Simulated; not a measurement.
# BW (Cmcm): notebook

The runs below take BW through phonons, elastic constants, with LDA.

Program: an electronic-structure code. These are calculated values, not measurements. Logs are shortened: lines on timing, memory, paths and dates and some standing lists are left out, and cuts for length are marked.

## 1. The structure

Symmetry: Cmcm, No. 63, orthorhombic system. Conventional cell: a = 3.162 Å, b = 8.482 Å, c = 3.095 Å, α = 90.00°, β = 90.00°, γ = 90.00°. W (site symmetry m2m) has 7 B at 2.32 to 2.50 Å as nearest neighbours. B (site symmetry m2m) has 2 B at 1.86 Å as nearest neighbours.

The cell comes from a database or a generator and needn't be the stable form of this composition.

## 2. Phonons, LDA

input.yaml

```yaml
crystal:
  lattice:
    - [1.58090606, -4.24111568, 0.0]
    - [1.58090606, 4.24111568, 0.0]
    - [0.0, 0.0, 3.0951265]
  atoms:
    - { symbol: W, position: [0.14461477, 0.85538523, 0.25] }
    - { symbol: W, position: [0.85538523, 0.14461477, 0.75] }
    - { symbol: B, position: [0.43897816, 0.56102184, 0.25] }
    - { symbol: B, position: [0.56102184, 0.43897816, 0.75] }
hamiltonian:
  xc: lda
  pseudopotentials: { kind: paw }
kpoints:
  mp_grid: { grid: [7, 7, 7] }
scf:
  occupations: { method: fermi_dirac, width: 0.05 }
phonons:
  method: dfpt
```

Potentials or basis: built-in PAW.

On the command line:

```bash
> dft run input.yaml --threads 2 --pin off --max-ram 5632MiB --backend cpu --events-out ev --progress --plain --runs-dir out
```

Log:

```text
Warning: RAYON_NUM_THREADS=2 ignored (pool sized by the plan → 2); use --threads N
zone centre: on kpoints.mp_grid the ground state, and the responses unless they are solved on pairs of k-points, stand on 64 of the mesh's 343 k-points, reduced under 4 symmetry operations, with k and −k counted as one. Each operation leaves every solved displacement unchanged or reverses it
Engine: dft, aarch64-unknown-linux-gnu
Pseudopotentials: kind: paw
Pseudopotential: W, paw, valence charge 14, recommended cutoff 420 eV (normal), W.paw
Pseudopotential: B, paw, valence charge 3, recommended cutoff 420 eV (normal), B.paw
Functional definition: SPW92
  exchange = slater_x
  correlation = pw_c
Crystal: 4 atoms, lattice volume = 41.504 Å³
Basis set: ecut = 420 eV, 813 PW (Γ), exchange–correlation on 64×64×48 points (8 copies of the dense FFT grid, shifted against one another)
Bands: 21, of which v1, the nominal top of the filled ones, is band 17 counted from 1 (16 counted from 0)
Symmetry: 8 space group operations
k-points: 64 of 343 (irreducible under 4 space group operations, time reversal used)
Non-local potential: W, projectors of the file, l = 0: 3, l = 1: 2, l = 2: 2, l = 3: 1
Non-local potential: B, projectors of the file, l = 0: 2, l = 1: 2, l = 2: 1
PAW form: soft (Blöchl's): semilocal exchange-correlation on the pseudo side does not see the compensation charge
PAW frozen core: W, regenerated for the run's functional, and the local potential with it (the file was generated under x = pbe(κ = 0.804, μ = 0.2195149727645171), c = pbe(β = 0.06672455060314922))
PAW frozen core: B, regenerated for the run's functional, and the local potential with it (the file was generated under x = pbe(κ = 0.804, μ = 0.2195149727645171), c = pbe(β = 0.06672455060314922))
PAW one-centre angular grid: W, 590 points (default); XC on 64 Gauss nodes
PAW one-centre angular grid: B, 110 points (default); XC on 64 Gauss nodes
Initial density: superposition of atomic densities (neutral atoms: chi_scale 0, normalization atom), corrected by the library's trained network
Initial wavefunctions: pseudopotential atomic-orbital guess
Functional: x = slater, c = lda
SCF iter   1: F=—  HF=-20560.859340 eV  |F-HF|=—  |Δ(HF+E_count)|=         —  Δρ=8.37e-3  dr2=4.08e-2  ethr=1.77e-3  ⟨swp⟩=5.7  Hψ=6360  notcnv=0
preconditioner: auto → Kerker (q_TF=auto, 2.639 Å⁻¹)  [metal: Δε(μ)=0.042 eV  Ē_g=7.404 eV  σ=0.050 eV  W_gap=0.21  n_scr=12 (ndim 8)  ℏωp=24.5 eV  f_vac=0.000  D(μ)=1.37/eV (n_scr^D=8)]
SCF iter   2: F=—  HF=-20560.851467 eV  |F-HF|=—  |Δ(HF+E_count)|=   7.87e-3  Δρ=4.58e-3  dr2=1.14e-2  ethr=1.20e-4  ⟨swp⟩=1.2  Hψ=1872  notcnv=0
SCF iter   3: F=—  HF=-20560.848477 eV  |F-HF|=—  |Δ(HF+E_count)|=   2.99e-3  Δρ=5.03e-4  dr2=6.97e-5  ethr=3.36e-5  ⟨swp⟩=2.0  Hψ=1933  notcnv=0
SCF iter   4: F=—  HF=-20560.848468 eV  |F-HF|=—  |Δ(HF+E_count)|=   9.84e-6  Δρ=5.77e-5  dr2=8.73e-7  ethr=2.05e-7  ⟨swp⟩=2.1  Hψ=2024  notcnv=0
SCF iter   5: F=—  HF=-20560.848465 eV  |F-HF|=—  |Δ(HF+E_count)|=   2.36e-6  Δρ=8.90e-6  dr2=3.93e-8  ethr=2.57e-9  ⟨swp⟩=2.1  Hψ=1962  notcnv=0
SCF iter   6: F=—  HF=-20560.848465 eV  |F-HF|=—  |Δ(HF+E_count)|=   8.44e-9  Δρ=1.55e-6  dr2=7.43e-10  ethr=1.16e-10  ⟨swp⟩=2.0  Hψ=1940  notcnv=0
SCF iter   7: F=—  HF=-20560.848465 eV  |F-HF|=—  |Δ(HF+E_count)|=  6.55e-11  Δρ=2.08e-7  dr2=1.38e-11  ethr=2.18e-12  ⟨swp⟩=2.2  Hψ=2075  notcnv=0
SCF iter   8: F=-20560.848465 eV  HF=-20560.848465 eV  |F-HF|=0.00e0  |Δ(HF+E_count)|=  7.28e-12  Δρ=2.42e-8  dr2=1.56e-13  ethr=1.00e-12  ⟨swp⟩=6.2  Hψ=5806  notcnv=0
the search or the solves at the SCF's close seem to have found levels that the self-consistency loop had missed (the run counts 1). By its estimate they hold under 1e-12 electrons; where the run keeps them, the occupations were computed again with them
SCF 1 converged in 8 iterations: F = -20560.848465 eV  dr2 = 1.56e-13
DFPT response loops at Γ: preconditioner auto → Kerker (q_TF=auto, 2.639 Å⁻¹) (partly filled bands, converged f_vac=0.000); β = 1.00, the filter's whole step (`scf.mixing.beta` (0.50) is not read by the response loops under this deck's `scf.mixing.preconditioner`; to damp them name `kerker` or `kerker_dos`, under which they read `scf.mixing.beta`, and type it under 1.00, their step now; both keys bind the ground state too); Broyden in place of MSR1
SCF converged after 8 iterations
Free energy (F): -20560.848465 eV
Harris-Foulkes:  -20560.848465 eV  (|F-HF|=0.00e0)
Internal energy: -20560.836282 eV  (E = F + TS)
E sigma→0 (E₀):  -20560.842373 eV
Entropy (-TS):   -0.012184 eV (-3.046 meV/atom)
Fermi energy:    21.399027 eV
--- Per-component energies (eV) ---
  E_band       = -134.775867
  E_kinetic    = 1007.679049
  E_local      = -1302.890086  (includes V_loc(G=0)·N_el)
  E_nonlocal   = 34.845164
  E_hartree    = 476.043134
  E_xc         = -597.889093
  E_vxc        = -558.953957  (∫ρ·V_xc dr)
  E_paw        = -16764.900809  (= ΣΔE_a)
  E_vpaw       = -267.542174  (= ΣTr[D̂ρ^β])
  E_aug_tail   = -0.000134  (compensation charges beyond the density's cutoff)
  E_ewald      = -3414.381481
  E_core_change = 0.657974  (= ΣΔE_core)
  E_smearing   = -0.012184  (= −TS)
  E_closure    = 0.000000  (closes the sum)
  Σ components = -20560.848465   (vs F -20560.848465, Δ=0.00e0)
--- Band table (eV; the first three rows and the last of 64) ---
  k-point 0: bands = ["-53.1368", "-53.0308", "-17.8223", "-17.4412", "-17.4297", "-17.2137", "-17.0278", "-17.0156", "7.3543", "12.4920", "15.9181", "16.4210", "16.7467", "16.8859", "18.6162", "20.1141", "20.6941", "21.3954", "22.5622", "22.5759", "23.6453"]
  k-point 1: bands = ["-53.1292", "-53.0337", "-17.7809", "-17.4730", "-17.4239", "-17.2186", "-17.1061", "-17.0462", "7.7001", "12.8151", "15.1669", "16.5175", "16.6896", "17.1643", "18.2344", "19.2207", "20.6959", "21.7879", "22.4826", "22.6916", "23.5457"]
  k-point 2: bands = ["-53.1092", "-53.0430", "-17.6719", "-17.5583", "-17.3785", "-17.2833", "-17.2361", "-17.1376", "8.6554", "13.2574", "13.9850", "16.1446", "17.1412", "17.3761", "17.5306", "17.7026", "21.3326", "22.6885", "22.8523", "23.1312", "23.8243"]
  k-point 63: bands = ["-53.0773", "-53.0663", "-17.8478", "-17.8152", "-17.3373", "-17.2569", "-17.0953", "-17.0616", "10.3451", "11.5112", "14.8867", "16.1385", "17.2915", "17.5879", "17.6218", "18.4931", "19.8828", "21.1174", "21.2298", "22.1114", "23.3917"]
--- Phonons (Γ-DFPT): 6 representative perturbations + reference, on 64 of 343 k-points (Σ response iterations 18) ---
  k mesh reduced under 4 symmetry operations, with k and −k counted as one. Each operation leaves every solved displacement unchanged or reverses it
  ASR residual: 3.965e-4 → 0.000e0 eV/Å²; symmetrization residual: 9.087e-6 eV/Å²
  ASR residual per site (eV/Å²): 3.96e-4 3.96e-4 4.79e-6 4.79e-6
  Γ frequencies (cm⁻¹): 0.00 0.00 0.00 150.18 158.09 211.57 463.40 474.75 544.64 567.51 576.60 647.60
  non-analytic LO–TO correction: not included (Born effective charges unavailable; polar crystals: no LO–TO splitting at Γ)
```

Wall time 23 s (2 threads of Arm Neoverse V1, shared host); peak memory 0.49 GiB.

What came out:

```
Free energy                   : -20560.8485 eV
Band gap on the k mesh        : none (metal or under the smearing width)
Highest phonon frequency at Γ : 648 cm⁻¹
```

Levels at points of the mesh, in eV from the Fermi level:
```
           k point  band 13  band 14  band 15  band 16  band 17  band 18  band 19  band 20  band 21
(0.00, 0.00, 0.00)    -4.65    -4.51    -2.78    -1.28    -0.70     0.00     1.16     1.18     2.25
```

Phonon frequencies in cm⁻¹ (negative: imaginary):
| q point | frequencies |
| --- | --- |
| (0.000, 0.000, 0.000) | 0 0 0 150 158 212 463 475 545 568 577 648 |

Caveat: the PAW data sets come from PBE, with cores solved anew for the run's functional, which leaves a small shift of forces and pressure. The run has no spin-orbit coupling, so splittings on W are missing.

## 3. Elastic constants, LDA

Changes to input.yaml since step 2:

```diff
@@ -17,3 +17,7 @@
   occupations: { method: fermi_dirac, width: 0.05 }
-phonons:
-  method: dfpt
+output:
+  forces: true
+  stress: true
+elastic:
+  mode: relaxed_ion
+  stencil: two_point
```

Potentials or basis: built-in PAW.

On the command line:

```bash
> dft run input.yaml --threads 2 --pin off --max-ram 5632MiB --backend cpu --events-out ev --progress --plain --runs-dir out
```

It took 65 s on 2 threads of Arm Neoverse V2, shared host; peak memory 0.39 GiB.

Results (log left out):

| Property | Result |
| --- | --- |
| Free energy | -20560.8490 eV |
| Pressure | -10.0 GPa |
| Band gap on the k mesh | none (metal or under the smearing width) |
| Voigt bulk modulus | 331 GPa |

Stress tensor (GPa, compression positive):
```
 -9.37   0.00   0.00
  0.00  -9.81   0.00
  0.00   0.00 -10.85
```

Levels at points of the mesh, in eV from the Fermi level:
```tsv
k point	band 13	band 14	band 15	band 16	band 17	band 18	band 19	band 20	band 21
(0.00, 0.00, 0.00)	-4.66	-4.53	-2.77	-1.29	-0.71	-0.02	1.19	1.20	2.24
```

Elastic tensor in Voigt notation (GPa, in the Cartesian axes of the cell as first typed):
```
553 222 210   0   0   0
222 530 245   0   0   0
208 244 541   0   0   0
  0   0   0 219   0   0
  0   0   0   0 242   0
  0   0   0   0   0 229
```

Caveat: the cell is more than 3 GPa from zero pressure, which shifts response properties; elastic constants of metals need much finer meshes, so these are rough; the PAW data sets come from PBE, with cores solved anew for the run's functional, which leaves a small shift of forces and pressure. The run has no spin-orbit coupling, so splittings on W are missing.
